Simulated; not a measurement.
TaInSe2: what symmetry allows forces and stress to be

```
Ta In Se
1.0
     3.52053    0.00000    0.00000
    -1.76027    3.04887    0.00000
     0.00000    0.00000    8.72271
Ta In Se
1 1 2
Direct
  0.66667 0.33333 0.50000
  0.33333 0.66667 0.00000
  0.33333 0.66667 0.69977
  0.33333 0.66667 0.30023
```

All numbers below come from an electronic-structure code, DFT PBE, scalar-relativistic, plane waves, PAW.

Cutoff 420 eV; k points 15×15×6 on the computed 4-atom cell (Γ-centred); Gaussian smearing, width 0.10 eV; no spin polarisation.

This distorted cell has space group P-6m2, with 12 operations.

Problem. Without a calculation: in which directions can each atom feel a force?

Solution. A force must be left unchanged by every operation that keeps its atom in place, so it lies in the space that those operations leave fixed. Atoms that the group maps onto each other feel forces of one size.
```tsv
atom	site symmetry	operations at the site	equivalent to atom	allowed force (Cartesian)
Ta1	-6m2	12	1	none
In2	-6m2	12	2	none
Se3	3m.	6	3	along (0.00, 0.00, 1.00)
Se4	3m.	6	3	along (0.00, 0.00, 1.00)
```

That leaves 1 independent force component of 12. A relaxation in this cell that keeps the symmetry moves the atoms in these directions alone.

Problem. And the stress tensor?

Solution. It must be invariant under the point group, which leaves 2 independent components: yz, xz, xy vanish; xx = yy.

Problem. Do the computed values obey this?

Solution. Yes. Forces (eV/Å):
```
Ta1  0.000  0.000  0.000
In2  0.000  0.000  0.000
Se3  0.000  0.000 -2.318
Se4  0.000  0.000  2.318
```

Stress (GPa, compression positive, xx yy zz yz xz xy): -5.82 -5.82 5.46 0.00 0.00 0.00. The program imposes the same operations on density, forces and stress, so this confirms the analysis and is no independent test of the calculation.

Spin–orbit coupling is left out, which can shift energies with elements as heavy as these.

Run time: the PBE single point behind this (4 atoms in its input) needed 28 s of wall time on one thread (processor not recorded). The program was a development build.
